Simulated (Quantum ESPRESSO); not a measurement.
Runs of Quantum ESPRESSO 7.5 on SiC (Moissanite 3C). It takes space group F-43m (No. 216, cubic). The conventional cell has a = 4.358 Å, b = 4.358 Å, c = 4.358 Å, α = 90.00°, β = 90.00°, γ = 90.00°. Around Si (site symmetry -43m) lie 4 C at 1.89 Å. Around C (site symmetry -43m) lie 4 Si at 1.89 Å. 

```tsv
task	level	potentials or basis	cell	k mesh	cutoff (eV)	SCF threshold	symmetry	iterations	gap on the mesh (eV)	pressure (GPa)
phonons	vdW-DF-cx	GBRV 1.5 PBE	relaxed	6 × 6 × 6, shifted	612	4e-10 Ry	-	-	-	0.0
dielectric tensor	PBEsol	GBRV 1.5 PBEsol	as given	8 × 8 × 8, shifted	612	4e-10 Ry	-	-	-	-0.2
phonons	revPBE	GBRV 1.5 PBE	relaxed	6 × 6 × 6, shifted	612	4e-10 Ry	-	-	-	0.0
phonons	PBE	JTH 2.0 PBE	relaxed	6 × 6 × 6, shifted	707	4e-10 Ry	-	-	-	2.6
phonons	PBE	GBRV 1.5 PBE	relaxed	6 × 6 × 6, shifted	612	4e-10 Ry	-	-	-	0.0
phonons	RPBE	PseudoDojo 0.4.1 SR PBE standard	relaxed	6 × 6 × 6, shifted	1116	4e-10 Ry	-	-	-	0.0
phonons	rev-vdW-DF2	PseudoDojo 0.4.1 SR PBE standard	relaxed	6 × 6 × 6, shifted	1116	4e-10 Ry	-	-	-	0.0
single point	PBE	SG15 PBE 1.2	as given	8 × 8 × 8	952	4e-10 Ry	-	-	1.38	-
phonons	PBE+D2	PseudoDojo 0.4.1 SR PBE standard	relaxed	6 × 6 × 6, shifted	1116	4e-10 Ry	-	-	-	0.0
band structure	PBE	PseudoDojo 0.4.1 SR PBE standard	as given	10 × 10 × 10	1116	4e-10 Ry	-	-	1.36	(a)
energy-loss spectrum	PBEsol	GBRV 1.5 PBEsol	as given	6 × 6 × 6, shifted	612	4e-10 Ry	-	300	-	-0.2
```

Alike in all rows: no spin polarisation; smearing fermi-dirac 0.05 eV.

Question: Fill in the values left out.

Answer: (a) 3.2.

Caveats: the potentials were made for another functional, which shifts forces and pressure (some runs); before the sum rule the acoustic modes lie tens of cm⁻¹ from zero, a sign that the density grid also shifts the optical modes (some runs).

A k mesh can miss the band edges.

Not every run made on this cell is shown here.

Cost: 11 timed runs behind this took 2.5 s to 6 min of wall time each (median 58 s), on 1 to 2 threads or MPI ranks of various Arm Neoverse and Intel Xeon processors. Of these: PBE single point (2 atoms), 2.5 s on 2 MPI ranks; PBE band structure (2 atoms), 40 s on one thread; revPBE phonon run, 58 s on one thread; PBE phonon run (2 runs), 55 to 66 s each on one thread; vdW-DF-cx phonon run, 4.8 min on one thread; rev-vdW-DF2 phonon run, 6 min on one thread. This isn't a like-for-like benchmark. The hosts were shared with other jobs, which can slow a run.
